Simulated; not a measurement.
Input of a run:

input.yaml

```yaml
crystal:
  lattice:
    - [-0.004378, 2.228322, 2.270167]
    - [2.207102, -0.003465, 2.269253]
    - [2.180008, 2.200314, 0.02363]
  atoms:
    - { symbol: Ta, position: [0.0, 0.0, 0.0], spin: 0.501, spin_axis: [0.354, 0.354, 0.0] }
    - { symbol: C, position: [0.5, 0.5, 0.5] }
hamiltonian:
  xc: r2scan
  pseudopotentials: { kind: paw_fr }
magnetization:
  noncollinear: true
  spin_orbit: true
kpoints:
  mp_grid: { grid: [8, 8, 8] }
scf:
  occupations: { method: tetrahedron }
  n_extra_bands: 6
  mixing: { algorithm: broyden, beta: 0.05 }
output:
  forces: true
  stress: true
  dos: { projected: false, de: 0.05, nscf_kmesh: { grid: [12, 12, 12] } }
  write_density: true
  write_potential: true
  elf: true
  volumetric_format: npy
basis:
  ecutwfc: "36.7 Ry"
```

Potentials or basis: built-in PAW.

Command:

```sh
$ dft run input.yaml --threads 1 --pin off --max-ram 2560MiB --backend cpu --events-out ev --progress --plain --runs-dir out
```

Task: Estimate the net moment.

Result: 0.00 μB per cell.

Task: What does it give for the pressure?

Result: 3.8 GPa.

Moments on the atoms (μB; x, y, z):
```
Ta  0.00 0.00 0.00
C   0.00 0.00 0.00
```

Caveat: the magnetic or orbital state may not be the lowest; the PAW data sets come from PBE, with cores solved anew for the run's functional, which leaves a small shift of forces and pressure; with tetrahedron occupations forces and stress needn't match the slope of the energy; the starting moments weren't kept; the cutoff lies under the one recommended for these potentials.

Time and hardware: the run behind this (2 atoms in its input) took 5.1 min on one thread of Arm Neoverse V1, with a peak memory of 0.87 GiB. The host was shared with other jobs. The program was a development build.
